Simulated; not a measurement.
## PtRh (R-3m): from strained cells to moduli

```
CELL_PARAMETERS angstrom
1.36327 0.78709 4.43457
-1.36327 0.78709 4.43457
0.00000 -1.57417 4.43457
ATOMIC_POSITIONS crystal
Rh 0.50000 0.50000 0.50000
Pt 0.00000 0.00000 0.00000
```

Conventional cell: a = 2.727 Å, b = 2.727 Å, c = 13.304 Å, α = 90.00°, β = 90.00°, γ = 120.00°. Rh (atom 1) is surrounded by 6 Pt at 2.72 Å and 6 Rh at 2.73 Å. Around Pt (atom 2) lie 6 Rh at 2.72 Å and 6 Pt at 2.73 Å.

Level of theory, where no other is named: PBEsol, PAW on the program's default frozen-core files (fitted under PBE), scalar-relativistic. k mesh 18×18×18, Fermi-Dirac smearing of 0.050 eV, cutoff 420 eV. The cell was relaxed by PAW under this functional. This phase needn't be the one found at ambient conditions.

The cell is trigonal and carries a residual pressure of 0.01 GPa at this level. Each strain component that symmetry leaves independent is applied at ±0.003, the ions relax wherever a strain frees them, and the stress (tension positive, GPa) is read. Shears are engineering strains, γ = 2ε.

```json
{"strain": "xx", "size": "-0.003", "σxx": "-1.4078", "σyy": "-0.6697", "σzz": "-0.5826", "σyz": "0.0862", "σxz": "0.0000", "σxy": "0.0000"}
{"strain": "xx", "size": "+0.003", "σxx": "1.3384", "σyy": "0.6519", "σzz": "0.5678", "σyz": "-0.0854", "σxz": "0.0000", "σxy": "0.0000"}
{"strain": "zz", "size": "-0.003", "σxx": "-0.5891", "σyy": "-0.5891", "σzz": "-1.5118", "σyz": "0.0000", "σxz": "0.0000", "σxy": "0.0000"}
{"strain": "zz", "size": "+0.003", "σxx": "0.5611", "σyy": "0.5611", "σzz": "1.4608", "σyz": "0.0000", "σxz": "0.0000", "σxy": "0.0000"}
{"strain": "yz", "size": "-0.003", "σxx": "0.0794", "σyy": "-0.0938", "σzz": "-0.0105", "σyz": "-0.3720", "σxz": "0.0000", "σxy": "0.0000"}
{"strain": "yz", "size": "+0.003", "σxx": "-0.0921", "σyy": "0.0777", "σzz": "-0.0105", "σyz": "0.3674", "σxz": "0.0000", "σxy": "0.0000"}
```

A central difference gives one constant, for example C11 ≈ (1.3384 − (-1.4078))/(0.006) = 457.7 GPa; the program then imposes the crystal's symmetry on the whole matrix.

Problem. What are the independent elastic constants?

Solution. C11 = 457.7, C12 = 220.3, C13 = 191.7, C14 = -28.6, C33 = 495.4, C44 = 123.2 GPa.

Problem. Is the crystal stable against homogeneous strain?

Solution. The least eigenvalue of the 6×6 matrix is 92.3 GPa, so yes.

Problem. What moduli does a random aggregate of grains have?

Solution. Voigt and Reuss bounds: B from 290.9 to 290.9 and G from 119.9 to 126.8 GPa; their means are B = 290.9 and G = 123.4 GPa. Then E = 9BG/(3B + G) = 324.3 GPa, ν = (3B − 2G)/(6B + 2G) = 0.314 and B/G = 2.36, on the ductile side of Pugh's 1.75 (a rule of thumb).

Problem. With the density of 17.332 g/cm³, how fast does sound travel, and what Debye temperature follows?

Solution. 

| direction | slow (m/s) | middle (m/s) | fast (m/s) |
| --- | --- | --- | --- |
| x | 2308 | 2938 | 5139 |
| y | 2617 | 2640 | 5152 |
| z | 2667 | 2667 | 5347 |

The mean of v⁻³ over directions and branches gives v_m = 2974 m/s and θ_D = (ħ/k_B) v_m (6π²n)^(1/3) = 365 K, n being atoms per volume. Young's modulus spans 253 to 387 GPa over directions, and the universal anisotropy index is 0.29.

Known limits: frozen-core PAW files fitted under PBE, their cores solved anew for the functional of the run; responses of metals move with mesh and smearing; no spin-orbit coupling on heavy atoms.

The PBEsol elastic-constant run behind this (2 atoms in its input) took 7.2 min (wall time) on one thread of Intel Xeon Platinum 8259CL (Skylake/Cascade Lake), with a peak memory of 1.1 GiB. The command was `dft run input.yaml --threads 1 --pin off --max-ram 2560MiB --backend cpu --events-out ev --progress --plain --runs-dir out`. The host was shared with other jobs. The program was a development build.
